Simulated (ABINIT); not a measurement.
Runs of ABINIT 10.8.3 (patched build) on SiO2. Symmetry: P4_2/mnm, No. 136, tetragonal system. Conventional cell: a = 4.233 Å, b = 4.233 Å, c = 2.693 Å, α = 90.00°, β = 90.00°, γ = 90.00°. Si (site symmetry mmm) has 6 O at 1.78 to 1.84 Å as nearest neighbours. Around O (site symmetry m2m) lie 3 Si at 1.78 to 1.84 Å. The cell comes from a database or a generator and needn't be the stable form of this composition.

```tsv
task	level	potentials or basis	cell	k mesh	cutoff (eV)	smearing	stop of the response cycle (tolvrs)	acoustic sum rule (asr)	cell freedom (optcell)	optimiser (ionmov)	cutoff smearing ecutsm (Ha)	mesh quality	gap on the mesh (eV)	pressure (GPa)	largest force (eV/Å)
dielectric tensor	PBE	SG15 NC PBE v1.2	as given	4 × 4 × 6, shifted	1088	fixed	1e-09	1	-	-	-	coarse	-	0.6	0.07
relaxation of cell and atoms	PBE	SPMS NC PBE v1.0	relaxed	4 × 4 × 8	1088	fermi-dirac 0.05 eV	-	-	2	2	0.5	not flagged	(a)	0.0	-
single point	PBE	SG15 NC PBE v1.2	as given	4 × 4 × 8	1088	fermi-dirac 0.05 eV	-	-	-	-	-	not flagged	5.12	0.6	0.07
optical spectrum	LDA	PseudoDojo NC SR LDA v0.4 stringent	as given	8 × 8 × 12, shifted	1143	fixed	-	-	-	-	-	not flagged	-	-15.7	0.18
single point	LDA	PseudoDojo NC SR LDA v0.4 stringent	as given	4 × 4 × 8	1143	fermi-dirac 0.05 eV	-	-	-	-	-	not flagged	5.05	-15.7	0.18
```

Alike in all rows: no spin polarisation.

Estimate the missing entries.

(a) 5.14.

Caveats: some runs use coarse meshes; so large a pressure means that the cell lies far from this level's equilibrium, or that cutoff or potentials fall short (some runs); spectra need much finer meshes, so this one isn't converged (some runs).

A k mesh can miss the band edges.

Not every run made on this cell is shown here.

Run times: 5 timed runs behind this (inputs of 6 atoms) took 15 s to 11 min of wall time each (median 92 s), on 1 to 4 threads or MPI ranks of various Arm Neoverse and Intel Xeon processors. Of these: PBE single point, 15 s on 4 MPI ranks; LDA single point, 78 s on one thread; PBE cell relaxation, 11 min on one thread. Launch command of the longest: `abinit run.abi > log 2>&1`. Each time covers all that its run computed. The hosts were shared with other jobs.
